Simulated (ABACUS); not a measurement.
A run of ABACUS 3.10.1 is set up as follows.

File INPUT:

```
INPUT_PARAMETERS
suffix              TiS2
calculation         scf
basis_type          pw
pseudo_dir          ./
symmetry            1
dft_functional      pz
ecutwfc             84
pseudo_rcut         7
nspin               1
nbands              22
ks_solver           dav
smearing_method     fd
smearing_sigma      0.00367493
scf_thr             1e-08
scf_nmax            100
mixing_type         broyden
mixing_beta         0.7
cal_force           1
cal_stress          1
out_chg             1
kpar                4
```

The input STRU:

```
ATOMIC_SPECIES
Ti 47.8670 Ti.upf
S 32.0600 S.upf

LATTICE_CONSTANT
1.8897261246

LATTICE_VECTORS
3.4120000000 0.0000000000 0.0000000000
-1.7060000000 2.9548786777 0.0000000000
0.0000000000 0.0000000000 5.6950000000

ATOMIC_POSITIONS
Cartesian

Ti
0.0
1
0.0000000000 0.0000000000 0.0000000000 1 1 1

S
0.0
2
1.7060000002 0.9849595591 4.2712500000 1 1 1
-0.0000000002 1.9699191186 1.4237500000 1 1 1
```

The input KPT:

```
K_POINTS
0
Gamma
7 7 4 0 0 0
```

Potentials or basis: PseudoDojo NC SR 0.4.1 LDA stringent, plane waves.

Launch:

```bash
$ OMP_NUM_THREADS=1 mpirun -np 4 abacus > log
```

Task: What does it give for the pressure?

Result: -6.2 GPa.

Task: Estimate the largest force.

Result: 0.414 eV/Å.

Stress tensor (GPa, compression positive):
```
-6.76  0.00  0.00
 0.00 -6.76  0.00
 0.00  0.00 -5.12
```

Run time: a run of the LDA band structure behind this (3 atoms in its input) took 24 s on 4 MPI ranks of Intel Xeon Platinum 8488C (Sapphire Rapids). The host was shared with other jobs, which can slow a run.
